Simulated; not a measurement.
**CrN: the effect of starting spin order**

Crystal: CrN.

```xyz
2
Lattice="0.0000 2.1999 2.1999 2.1999 0.0000 2.1999 2.1999 2.1999 0.0000" Properties=species:S:1:pos:R:3 pbc="T T T"
Cr    3.2998    3.2998    3.2998
N     0.0000    0.0000    0.0000
```

The cell comes from a database or a generator and needn't be the stable form of this composition.

Alike in all runs:

```yaml
Program: an electronic-structure code
Task: single point
Functional: PBE
Potentials_or_basis: built-in PAW
Cutoff: "420 eV (not typed: the program's choice for these potentials)"
k_mesh: 10 × 10 × 10
Occupations: fermi-dirac, width 0.05 eV
```

```csv
starting spin order,spin,starting moments,energy over the lowest run (meV/atom),final net moment (μB),final largest site moment (μB)
spin off,no spin polarisation,-,?,?,?
fm,"collinear spin, ferromagnetic start","[3.0, 0.0] μB",0.0,1.89,1.59
random,"collinear spin, random start","[-1.38, 0.0] μB",0.0,-1.89,1.59
"ferromagnetic start, larger moments","collinear spin, ferromagnetic start","[4.5, 0.0] μB",0.0,1.89,1.59
```

Q: What does the run with starting spin order spin off give?

A: Energy over the lowest run 160.4 meV/atom; final net moment 0.00 μB; final largest site moment 0.00 μB.

Caveats: a cell with one magnetic atom can't hold antiferromagnetic order, which such compounds often take (some runs).

Time and hardware: 4 timed runs behind this (PBE single point; inputs of 2 atoms) took 0.81 to 3.1 s of wall time each, on 2 threads of Arm Neoverse V2. Launch command: `dft run input.yaml --threads 2 --pin off --max-ram 5632MiB --backend cpu --events-out ev --progress --plain --runs-dir out`. The hosts were shared, so the times are rough. The program was a development build.
